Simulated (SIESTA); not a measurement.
The system is GaAs.

```xyz
2
Lattice="2.6751 0.0000 0.0000 0.0000 5.2695 0.0000 0.0000 0.0000 2.8221" Properties=species:S:1:pos:R:3 pbc="T T T"
As    0.0000    0.0000    0.0017
Ga    0.0000    2.6347    1.8326
```

Measurements of this composition are mostly on another form, of space group No. 216.

```yaml
Program: SIESTA 5.4.2
Task: single point
Functional: PBE
Potentials_or_basis: PseudoDojo 0.4 standard (PBE files)
Basis: DZP (energy shift 0.002 Ry; radii capped at 9.5 bohr)
Grid_cutoff: 800 Ry
Energy_shift: 0.002 Ry
k_mesh: 10 × 5 × 9
Occupations: fermi-dirac, width 0.05 eV
Spin: no spin polarisation
```

On this cell: pressure 2.9 GPa; largest force 0.033 eV/Å; band gap on the k mesh none (metal or under the smearing width).

The same run follows on a disturbed copy (atoms moved at random, drawn with an rms of 0.05 Å):

```xyz
2
Lattice="2.6751 0.0000 0.0000 0.0000 5.2695 0.0000 0.0000 0.0000 2.8221" Properties=species:S:1:pos:R:3 pbc="T T T"
As   -0.0005    0.0336   -0.0106
Ga   -0.0722    2.6436    1.8226
```

**Question.** What changes?

**Answer.** The energy (extrapolated to zero smearing) moves by +0.7 meV/atom; pressure 2.9 GPa; largest force 0.081 eV/Å; band gap on the k mesh none (metal or under the smearing width).

Forces on the atoms (eV/Å):
```
As  -0.018 -0.073 -0.031
Ga   0.018  0.073  0.031
```

Stress tensor (GPa, compression positive):
```
 1.47  0.00  0.02
 0.00  3.44 -0.10
 0.02 -0.10  3.94
```

Caveats: semicore shells carry a single zeta, which can move pressures by several GPa and volumes by a few percent; the basis of atomic orbitals isn't converged, which shifts pressures, moduli and gaps.

Two timed runs behind this (PBE single point; inputs of 2 atoms) took 88 s of wall time each, on one thread of Arm Neoverse V2. Launch command: `siesta < GaAs.fdf > GaAs.out 2>&1`. The hosts were shared with other jobs, which can slow a run.
